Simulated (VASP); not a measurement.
Write the native input for VASP 6.6.1 that does the following.

```yaml
Task: single point
Functional: LDA
Potentials_or_basis: VASP PAW LDA potentials, release 64 (Ge_d, Se)
Cutoff: 520 eV
k_mesh: 10 × 10 × 10
Occupations: gaussian, width 0.03 eV
Spin: no spin polarisation
Dipole_correction: no
Further_INCAR_settings: ALGO = Normal; EDIFF = 1e-06; NBANDS = 17
```

The structure of GeSe lies in POSCAR:

```
GeSe
1.0
    0.0000000000      2.6203924201      2.6893501153
    2.6203924201      0.0000000000      2.6893501153
    2.6203924201      2.6203924201      0.0000000000
Ge Se
1 1
Direct
    0.0000000000      0.0000000000      0.0000000000
    0.5000000000      0.5000000000      0.5000000000
```

Measurements of this composition are mostly on another form, of space group No. 62.

The cell isn't the ideal one: strain -0.050 along x and y, -0.025 along z, atoms carried along.

The input as run:

INCAR

```
SYSTEM = GeSe
PREC = Accurate
ENCUT = 520
EDIFF = 1E-6
ISMEAR = 0
SIGMA = 0.03
LREAL = .FALSE.
LASPH = .TRUE.
NELM = 80
ALGO = Normal
ISIF = 2
LWAVE = .FALSE.
LCHARG = .FALSE.
NBANDS = 17
```

KPOINTS

```
Automatic mesh
0
G
  10 10 10
  0 0 0
```

Potentials or basis: VASP PAW LDA potentials, release 64 (Ge_d, Se).

Command:

```sh
$ cat potpaw_LDA.64/Ge_d/POTCAR potpaw_LDA.64/Se/POTCAR > POTCAR
$ mpirun -np 1 vasp_std > vasp.out
```

Results of the run:

```yaml
Pressure: 12.2 GPa
Band_gap_on_the_k_mesh: 0.12 eV, indirect (least direct gap 0.41 eV)
```

Run time: 29 s on 1 thread of AMD EPYC 9R45 96-Core Processor (Zen 5), on a shared host, peak memory 0.15 GiB.
